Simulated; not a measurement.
Crystal: Au.

```xyz
1
Lattice="0.0000 2.0350 2.0350 2.0350 0.0000 2.0350 2.0350 2.0350 0.0000" Properties=species:S:1:pos:R:3 pbc="T T T"
Au    0.0000    0.0000    0.0000
```

| Property | Result |
| --- | --- |
| Program | unnamed code |
| Task | relaxation of cell and atoms |
| Functional | BLYP |
| Potentials or basis | all-electron LAPW, scalar-relativistic |
| Basis error allowed | 0.001 eV/atom |
| k mesh | 11 × 11 × 11 |
| Occupations | fermi-dirac, width 0.05 eV |
| Spin | no spin polarisation |

At the start: volume 16.85 Å³/atom.

Question: How do energy, volume and symmetry change on relaxing?

Answer: Over 5 steps the energy falls by 152.2 meV/atom and the volume is 19.40 Å³/atom (+15.1 %); space group Fm-3m (No. 225, to 0.05 Å).

Step by step:
```tsv
step	energy change (eV)	largest force (eV/Å)	volume (Å³)
1	0.0000	0.0000	16.85
2	-0.1522	0.0000	19.44
3	-0.1522	0.0000	19.41
4	-0.1522	0.0000	19.40
5	-0.1522	0.0000	19.40
```

Final structure:
```
Au
1.0
     0.00000    2.13281    2.13281
     2.13281    0.00000    2.13281
     2.13281    2.13281    0.00000
Au
1
Direct
  0.00000 0.00000 0.00000
```

Caveat: the volume moved by over 15 %; the volume moved by +15 % from the deposited cell, more than functionals usually miss.

Timing: the BLYP cell relaxation behind this took 17 s of wall time on one thread of Arm Neoverse V2, with a peak memory of 0.28 GiB. Launch command: `dft run input.yaml --threads 1 --pin off --max-ram 3072MiB --backend cpu --events-out ev --progress --plain --runs-dir out`. The host was shared, and the program was a development build.
